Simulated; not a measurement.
**Deforming ScCl**

```
Sc Cl
1.0
     1.73650    1.00257    8.90333
    -1.73650    1.00257    8.90333
     0.00000   -2.00514    8.90333
Sc Cl
2 2
Direct
  0.21370 0.21370 0.21370
  0.78630 0.78630 0.78630
  0.39140 0.39140 0.39140
  0.60860 0.60860 0.60860
```

Atoms are numbered in the order listed.

The cell is COD entry 4343683, as deposited and not checked against the literature; nothing was relaxed.

All numbers below come from DFT, PBEsol, all-electron LAPW, scalar-relativistic.

The runs use a Γ-centred 10×10×10 k mesh, Fermi–Dirac smearing of 0.02 eV, basis error target 1 meV/atom, no spin polarisation.

The unchanged cell is at -1.66 GPa.

In a metal, stresses and small energies carry noise from the k mesh.

x, y and z are the Cartesian axes of the cell as listed; fractional coordinates follow a strain, and an engineering shear is twice the off-diagonal strain component.

Task: One change gave: energy change +1 meV/atom; stress change (xx, yy, zz, yz, xz, xy) -0.41, 0.36, 0.05, 0.57, 0.16, 0.26 GPa, compression positive; change of the force on Cl3 (-0.016, -0.064, -0.010) eV/Å. Which change was it?
A. equal xy, yz and zx engineering shear strains of +1 %
B. equal xy, yz and zx engineering shear strains of -2 %
C. equal xy, yz and zx engineering shear strains of -1 %
D. equal xy, yz and zx engineering shear strains of +2 %

Result: B. For equal xy, yz and zx engineering shear strains of -1 %: energy change under 1 meV/atom; stress change (xx, yy, zz, yz, xz, xy) -0.20, 0.19, 0.01, 0.28, 0.08, 0.13 GPa, compression positive; change of the force on Cl3 (-0.009, -0.032, -0.003) eV/Å. For equal xy, yz and zx engineering shear strains of +1 %: energy change under 1 meV/atom; stress change (xx, yy, zz, yz, xz, xy) 0.19, -0.19, 0.01, -0.28, -0.10, -0.13 GPa, compression positive; change of the force on Cl3 (0.011, 0.030, -0.002) eV/Å. For equal xy, yz and zx engineering shear strains of +2 %: energy change +1 meV/atom; stress change (xx, yy, zz, yz, xz, xy) 0.36, -0.39, 0.05, -0.56, -0.21, -0.26 GPa, compression positive; change of the force on Cl3 (0.024, 0.060, -0.009) eV/Å.

Cost: 5 timed runs behind this (inputs of 4 atoms) took 2 to 2.7 min of wall time each (median 2.6 min), on one thread of Intel Xeon 6975P-C (Granite Rapids) or Intel Xeon Platinum 8259CL (Skylake/Cascade Lake). Launch command: `dft run input.yaml --threads 1 --pin off --max-ram 4096MiB --backend cpu --events-out ev --progress --plain --runs-dir out`. The hosts were shared with other jobs. The program was a development build.
